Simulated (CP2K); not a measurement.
# PtRh (R-3m) in CP2K: equation of state

How stiff is PtRh in PBE, and what volume does it want? The cell is scaled to several volumes.

Program: CP2K 2026.2. These are calculated values, not measurements. Logs are shortened: lines on timing, memory, paths and dates and some standing lists are left out, and cuts for length are marked.

### Step 1. The structure

The structure is trigonal, space group R-3m (No. 166). The conventional cell has a = 2.741 Å, b = 2.741 Å, c = 13.429 Å, α = 90.00°, β = 90.00°, γ = 120.00°. Around Pt (site symmetry -3m) lie 6 Pt at 2.74 Å and 6 Rh at 2.74 Å. Around Rh (site symmetry -3m) lie 6 Rh at 2.74 Å and 6 Pt at 2.74 Å.

The cell comes from a database or a generator and needn't be the stable form of this composition.

### Step 2. Single point, PBE, 14.56 Å³/atom

Input file ptrh_eos.inp:

```
&GLOBAL
  PROJECT ptrh_eos
  RUN_TYPE ENERGY_FORCE
  PRINT_LEVEL LOW
&END GLOBAL
&FORCE_EVAL
  METHOD QS
  STRESS_TENSOR ANALYTICAL
  &DFT
    BASIS_SET_FILE_NAME BASIS_MOLOPT_UZH
    POTENTIAL_FILE_NAME POTENTIAL_UZH
    &MGRID
      CUTOFF 450
      REL_CUTOFF 60
      NGRIDS 5
    &END MGRID
    &QS
      METHOD GPW
      EPS_DEFAULT 1.0E-10
    &END QS
    &KPOINTS
      SCHEME MONKHORST-PACK 11 11 11
      GAMMA_CENTERED T
      SYMMETRY T
      SYMMETRY_BACKEND SPGLIB
    &END KPOINTS
    &SCF
      SCF_GUESS ATOMIC
      EPS_SCF 1.0E-6
      MAX_SCF 100
      ADDED_MOS 16
      CHOLESKY OFF
      EPS_EIGVAL 1.0E-7
      &DIAGONALIZATION ON
        ALGORITHM STANDARD
      &END DIAGONALIZATION
      &MIXING ON
        METHOD BROYDEN_MIXING
        ALPHA 0.4
        BETA 1.5
        NBUFFER 8
      &END MIXING
      &SMEAR ON
        METHOD FERMI_DIRAC
        ELECTRONIC_TEMPERATURE [K] 580.226
      &END SMEAR
    &END SCF
    &XC
      &XC_FUNCTIONAL
        &GGA_X_PBE
        &END GGA_X_PBE
        &GGA_C_PBE
        &END GGA_C_PBE
      &END XC_FUNCTIONAL
    &END XC
    &PRINT
      &KPOINTS ON
      &END KPOINTS
      &MULLIKEN ON
      &END MULLIKEN
      &MO ON
        ENERGIES T
        OCCUPATION_NUMBERS T
        &EACH
          QS_SCF 0
        &END EACH
        ADD_LAST NUMERIC
      &END MO
    &END PRINT
  &END DFT
  &SUBSYS
    &CELL
      A 4.7476531476 0.0000000000 0.0000000000
      B 3.9566879234 2.6238961654 0.0000000000
      C 3.9566879234 1.1927310965 2.3371400510
      PERIODIC XYZ
    &END CELL
    &COORD
      Pt  0.0000000000 0.0000000000 0.0000000000
      Rh  6.3305144972 1.9083136309 1.1685700255
    &END COORD
    &KIND Pt
      BASIS_SET TZVP-MOLOPT-PBE-GTH-q18
      POTENTIAL GTH-PBE-q18
    &END KIND
    &KIND Rh
      BASIS_SET TZVP-MOLOPT-PBE-GTH-q17
      POTENTIAL GTH-PBE-q17
    &END KIND
    &PRINT
      &ATOMIC_COORDINATES ON
      &END ATOMIC_COORDINATES
      &CELL ON
      &END CELL
    &END PRINT
  &END SUBSYS
  &PRINT
    &FORCES ON
    &END FORCES
    &STRESS_TENSOR ON
    &END STRESS_TENSOR
  &END PRINT
&END FORCE_EVAL
```

Potentials or basis: POTENTIAL_UZH Pt GTH-PBE-q18, Rh GTH-PBE-q17; TZVP-MOLOPT-PBE-GTH basis.

Command:

```bash
> OMP_NUM_THREADS=1 cp2k.psmp -i ptrh_eos.inp -o ptrh_eos.out
```

ptrh_eos.out:

```text

 CP2K| version string:                                       CP2K version 2026.2
 CP2K| Input file name                                              ptrh_eos.inp

 GLOBAL| Force Environment number                                              1
 GLOBAL| Basis set file name                                    BASIS_MOLOPT_UZH
 GLOBAL| Potential file name                                       POTENTIAL_UZH
 GLOBAL| MM Potential file name                                     MM_POTENTIAL
 GLOBAL| Coordinate file name                                      __STD_INPUT__
 GLOBAL| Method name                                                        CP2K
 GLOBAL| Project name                                                   ptrh_eos
 GLOBAL| Run type                                                   ENERGY_FORCE
 GLOBAL| FFT library                                                       FFTW3
[... 6 lines left out ...]
 GLOBAL| Total number of message passing processes                             1
 GLOBAL| Number of threads for this process                                    1
 GLOBAL| CPU model name                          Intel(R) Xeon(R) Platinum 8488C

 CELL| Volume [angstrom^3]:                                            29.114569
 CELL| Vector a [angstrom]:       4.748     0.000     0.000   |a| =     4.747653
 CELL| Vector b [angstrom]:       3.957     2.624     0.000   |b| =     4.747653
 CELL| Vector c [angstrom]:       3.957     1.193     2.337   |c| =     4.747653
 CELL| Angle (b,c), alpha [degree]:                                    33.550535
 CELL| Angle (a,c), beta  [degree]:                                    33.550535
 CELL| Angle (a,b), gamma [degree]:                                    33.550535
 CELL| Numerically orthorhombic:                                              NO
 CELL| Periodicity                                                           XYZ

 CELL_REF| Volume [angstrom^3]:                                        29.114569
 CELL_REF| Vector a [angstrom     4.748     0.000     0.000   |a| =     4.747653
 CELL_REF| Vector b [angstrom     3.957     2.624     0.000   |b| =     4.747653
 CELL_REF| Vector c [angstrom     3.957     1.193     2.337   |c| =     4.747653
 CELL_REF| Angle (b,c), alpha [degree]:                                33.550535
 CELL_REF| Angle (a,c), beta  [degree]:                                33.550535
 CELL_REF| Angle (a,b), gamma [degree]:                                33.550535
 CELL_REF| Numerically orthorhombic:                                          NO
 CELL_REF| Periodicity                                                       XYZ
[... 10 lines left out ...]

  Total number of            - Atomic kinds:                                   2
                             - Atoms:                                          2
                             - Shell sets:                                     2
                             - Shells:                                        22
                             - Primitive Cartesian functions:                 13
                             - Cartesian basis functions:                     82
                             - Spherical basis functions:                     70

  Maximum angular momentum of- Orbital basis functions:                        3
                             - Local part of the GTH pseudopotential:          2
                             - Non-local part of the GTH pseudopotential:      5

 MODULE QUICKSTEP: ATOMIC COORDINATES IN ANGSTROM

   Atom Kind Element         X             Y             Z       Z(eff)     Mass
      1    1 Pt   78      0.000000      0.000000      0.000000  18.0000 195.0840
      2    2 Rh   45      6.330514      1.908314      1.168570  17.0000 102.9055

 SCF PARAMETERS         Density guess:                                    ATOMIC
                        --------------------------------------------------------
                        max_scf:                                             100
[... 7 lines left out ...]
                        --------------------------------------------------------
                        level_shift [a.u.]:                             0.000000
                        added MOs                                        16    0
                        --------------------------------------------------------
                        Mixing method:                            BROYDEN_MIXING
                                                charge density mixing in g-space
                        --------------------------------------------------------
                        Smear method:                                FERMI_DIRAC
                        Electronic temperature [K]:                        580.2
                        Electronic temperature [a.u.]:                  1.84E-03
                        Accuracy threshold:                             1.00E-10
                        --------------------------------------------------------
                        No outer SCF

 *******************************************************************************
                                    Kpoints
 *******************************************************************************
 BRILLOUIN| K-point scheme                                        Monkhorst-Pack
 BRILLOUIN| K-Point grid                                            11   11   11
 BRILLOUIN| Gamma-centered k-point mesh                                     ON
 BRILLOUIN| K-point symmetry accuracy                               0.100000E-05
 BRILLOUIN| K-Point point group symmetrization                                ON
 BRILLOUIN| Symmetry backend                                             SPGLIB
 BRILLOUIN| Symmetry reduction method                                    SPGLIB
 BRILLOUIN| Wavefunction type                                            COMPLEX
 BRILLOUIN| List of Kpoints [2 Pi/Bohr]                                      146
 BRILLOUIN| Number           Weight            X              Y              Z
 BRILLOUIN|     1           0.00150       -0.45455       -0.45455       -0.45455
 BRILLOUIN|     2           0.00451       -0.45455       -0.45455       -0.36364
 BRILLOUIN|     3           0.00451       -0.45455       -0.45455       -0.27273
 BRILLOUIN|     4           0.00451       -0.45455       -0.45455       -0.18182
 BRILLOUIN|     5           0.00451       -0.45455       -0.45455       -0.09091
 BRILLOUIN|     6           0.00451       -0.45455       -0.45455        0.00000
[... 32 lines left out ...]
 BRILLOUIN|    39           0.00451       -0.45455       -0.09091       -0.09091
 BRILLOUIN|    40           0.00902       -0.45455       -0.09091        0.00000
 [... further k-points ...]
 *******************************************************************************

 Extrapolation method: initial_guess

 Number of electrons:                                                         35
 Number of occupied orbitals:                                                 18
 Number of molecular orbitals:                                                34

 Number of orbital functions:                                                 70
 Number of independent orbital functions:                                     70

 SCF WAVEFUNCTION OPTIMIZATION

  Step     Update method      Time    Convergence         Total energy    Change
  ------------------------------------------------------------------------------
     1 NoMix/Diag. 0.40E+00   17.3     0.49814559      -230.4310485667 -2.30E+02
     2 Broy./Diag. 0.40E+00   17.8     0.17056305      -231.9866665623 -1.56E+00
     3 Broy./Diag. 0.40E+00   17.9     0.04095808      -231.0379542302  9.49E-01
     4 Broy./Diag. 0.40E+00   17.9     0.05982743      -230.1530815102  8.85E-01
     5 Broy./Diag. 0.40E+00   18.6     0.02900049      -229.7261833658  4.27E-01
     6 Broy./Diag. 0.40E+00   18.5     0.01864309      -229.7550307131 -2.88E-02
     7 Broy./Diag. 0.40E+00   17.9     0.00151790      -229.7585312419 -3.50E-03
     8 Broy./Diag. 0.40E+00   18.7     0.00240911      -229.7536334913  4.90E-03
     9 Broy./Diag. 0.40E+00   18.2     0.00038689      -229.7532889813  3.45E-04
    10 Broy./Diag. 0.40E+00   18.5     0.00006612      -229.7530793945  2.10E-04
    11 Broy./Diag. 0.40E+00   17.9     0.00006835      -229.7532172401 -1.38E-04
    12 Broy./Diag. 0.40E+00   18.1     0.00000790      -229.7532603141 -4.31E-05
    13 Broy./Diag. 0.40E+00   19.0     0.00000597      -229.7532688762 -8.56E-06
    14 Broy./Diag. 0.40E+00   18.0     0.00000027      -229.7532684176  4.59E-07

  *** SCF run converged in    14 steps ***

  Electronic density on regular grids:        -35.0000000000       -0.0000000000
  Core density on regular grids:               34.9999999983       -0.0000000017
  Total charge density on r-space grids:       -0.0000000017
  Total charge density g-space grids:          -0.0000000017

  Overlap energy of the core charge distribution:               0.00000000004687
  Self energy of the core charge distribution:               -380.06000336061919
  Core Hamiltonian energy:                                     87.30029947698365
  Hartree energy:                                              86.03229912632179
  Exchange-correlation energy:                                -23.02462587361133
  Electronic entropic energy:                                  -0.00123778708369
  Fermi energy:                                                 0.61380182023044

  Total energy:                                              -229.75326841758940
  Total energy (extrapolated to T->0):                       -229.75264952404754

 MO| EIGENVALUES AND OCCUPATION NUMBERS FOR K POINT 1
 MO|
 MO|  Index      Eigenvalue [a.u.]        Eigenvalue [eV]             Occupation
 MO|      1              -3.011183             -81.938463               2.000000
 MO|      2              -2.275787             -61.927322               2.000000
 MO|      3              -1.346549             -36.641468               2.000000
 MO|      4              -1.338218             -36.414751               2.000000
 MO|      5              -1.338218             -36.414751               2.000000
 MO|      6              -1.098073             -29.880081               2.000000
[... 26 lines left out ...]
 MO|     33               1.643887              44.732453               0.000000
 MO|     34               1.663388              45.263094               0.000000
 MO| Sum:                                                              39.999999
 MO| E(Fermi):            0.613802 a.u.         16.702397 eV

 MO| EIGENVALUES AND OCCUPATION NUMBERS FOR K POINT 2
 MO|
 MO|  Index      Eigenvalue [a.u.]        Eigenvalue [eV]             Occupation
 MO|      1              -3.011111             -81.936508               2.000000
 MO|      2              -2.275603             -61.922310               2.000000
 MO|      3              -1.346423             -36.638023               2.000000
 MO|      4              -1.339395             -36.446779               2.000000
 MO|      5              -1.338506             -36.422590               2.000000
 MO|      6              -1.097835             -29.873619               2.000000
[... 471 lines left out ...]
 MO| EIGENVALUES AND OCCUPATION NUMBERS FOR K POINT 14
 MO|
 MO|  Index      Eigenvalue [a.u.]        Eigenvalue [eV]             Occupation
 MO|      1              -3.010757             -81.926871               2.000000
 MO|      2              -2.274688             -61.897413               2.000000
 MO|      3              -1.345772             -36.620327               2.000000
 MO|      4              -1.344896             -36.596477               2.000000
 MO|      5              -1.340166             -36.467763               2.000000
 MO|      6              -1.096874             -29.847450               2.000000
[... 26 lines left out ...]
 MO|     33               1.763125              47.977071               0.000000
 MO|     34               1.826504              49.701697               0.000000
 MO| Sum:                                                              37.996076
 MO| E(Fermi):            0.613802 a.u.         16.702397 eV

 [... the levels of further k-points ...]

 !-----------------------------------------------------------------------------!
                     Mulliken Population Analysis

 #  Atom  Element  Kind  Atomic population                           Net charge
       1     Pt       1         17.900640                              0.099360
       2     Rh       2         17.099360                             -0.099360
 # Total charge                             35.000000                 -0.000000

 !-----------------------------------------------------------------------------!

 ENERGY| Total FORCE_EVAL ( QS ) energy [hartree]           -229.753267936017664

 FORCES| Atomic forces [hartree/bohr]
 FORCES|   Atom     x               y               z               |f|
 FORCES|      1  1.48859286E-12  8.82233108E-12  1.39937342E-12   9.05580920E-12
 FORCES|      2 -3.72450203E-12 -8.75573852E-12 -2.04843415E-13   9.51718620E-12
 FORCES| Sum    -2.23590917E-12  6.65925573E-14  1.19453000E-12
 FORCES| Total atomic force                                       2.53586796E-12

 STRESS| Analytical stress tensor [bar]
 STRESS|                        x                   y                   z
 STRESS|      x        6.21422023833E+04  -7.09349512690E+02  -4.34368696327E+02
 STRESS|      y       -7.09349512690E+02   6.42815452858E+04  -1.30944420864E+02
 STRESS|      z       -4.34368696327E+02  -1.30944420864E+02   6.44152104451E+04
 STRESS| 1/3 Trace                                             6.36129860381E+04
 STRESS| Determinant                                           2.57267106459E+14

 STRESS| Eigenvectors and eigenvalues of the analytical stress tensor [bar]
 STRESS|                        1                   2                   3
 STRESS| Eigenvalues   6.18481935669E+04   6.44953722523E+04   6.44953922950E+04
 STRESS|      x           0.942833527955     -0.327345629244     -0.062528214267
 STRESS|      y           0.284211912606      0.887761481790     -0.362081676122
 STRESS|      z           0.174035994259      0.323611480737      0.930046817229
```

Run time: 4.8 min. Hardware: 1 thread of Intel Xeon Platinum 8488C (Sapphire Rapids), shared host; peak memory 0.57 GiB.

What came out:

* Free energy: -6251.9044 eV
* Pressure: 6.4 GPa
* Band gap on the k mesh: none (metal or under the smearing width)
* Mulliken charges: Pt +0.10; Rh -0.10 e

Caveat: Mulliken charges move with the basis; the basis of atomic orbitals isn't converged, which shifts pressures, moduli and gaps.

### Step 3. Single point, PBE, 14.27 Å³/atom (volume scaled by 0.98)

Changes to ptrh_eos.inp since step 2:

```diff
@@ -11,2 +11,3 @@
     POTENTIAL_FILE_NAME POTENTIAL_UZH
+    WFN_RESTART_FILE_NAME previous-RESTART.kp
     &MGRID
@@ -27,3 +28,3 @@
     &SCF
-      SCF_GUESS ATOMIC
+      SCF_GUESS RESTART
       EPS_SCF 1.0E-6
@@ -72,5 +73,5 @@
     &CELL
-      A 4.7476531476 0.0000000000 0.0000000000
-      B 3.9566879234 2.6238961654 0.0000000000
-      C 3.9566879234 1.1927310965 2.3371400510
+      A 4.7157887436 0.0000000000 0.0000000000
+      B 3.9301321708 2.6062855934 0.0000000000
+      C 3.9301321708 1.1847259486 2.3214540747
       PERIODIC XYZ
@@ -79,3 +80,3 @@
       Pt  0.0000000000 0.0000000000 0.0000000000
-      Rh  6.3305144972 1.9083136309 1.1685700255
+      Rh  6.2880265426 1.8955057710 1.1607270374
     &END COORD
```

Potentials or basis: POTENTIAL_UZH Pt GTH-PBE-q18, Rh GTH-PBE-q17; TZVP-MOLOPT-PBE-GTH basis.

Command:

```bash
> OMP_NUM_THREADS=1 cp2k.psmp -i ptrh_eos.inp -o ptrh_eos.out
```

Run time: 6.8 min. Hardware: 1 thread of Intel Xeon Platinum 8488C (Sapphire Rapids), shared host; peak memory 0.57 GiB.

It converged, with:

```
Free energy            : -6251.8703 eV
Pressure               : 12.5 GPa
Band gap on the k mesh : none (metal or under the smearing width)
Mulliken charges       : Pt +0.10; Rh -0.10 e
```

Caveat: Mulliken charges move with the basis; the basis of atomic orbitals isn't converged, which shifts pressures, moduli and gaps.

### Step 4. Single point, PBE, 14.85 Å³/atom (volume scaled by 1.02)

Changes to ptrh_eos.inp since step 3:

```diff
@@ -73,5 +73,5 @@
     &CELL
-      A 4.7157887436 0.0000000000 0.0000000000
-      B 3.9301321708 2.6062855934 0.0000000000
-      C 3.9301321708 1.1847259486 2.3214540747
+      A 4.7790954755 0.0000000000 0.0000000000
+      B 3.9828919183 2.6412734676 0.0000000000
+      C 3.9828919183 1.2006302081 2.3526182508
       PERIODIC XYZ
@@ -80,3 +80,3 @@
       Pt  0.0000000000 0.0000000000 0.0000000000
-      Rh  6.2880265426 1.8955057710 1.1607270374
+      Rh  6.3724396561 1.9209518379 1.1763091254
     &END COORD
```

Command:

```bash
> OMP_NUM_THREADS=1 cp2k.psmp -i ptrh_eos.inp -o ptrh_eos.out
```

Run time: 5.2 min. Hardware: 1 thread of Intel Xeon Platinum 8488C (Sapphire Rapids), shared host; peak memory 0.57 GiB.

Results (log left out):

- Free energy: -6251.9174 eV
- Pressure: 0.9 GPa
- Band gap on the k mesh: none (metal or under the smearing width)
- Mulliken charges: Pt +0.10; Rh -0.10 e

Caveat: Mulliken charges move with the basis; the basis of atomic orbitals isn't converged, which shifts pressures, moduli and gaps.

(Part 1 of 2 ends here.)
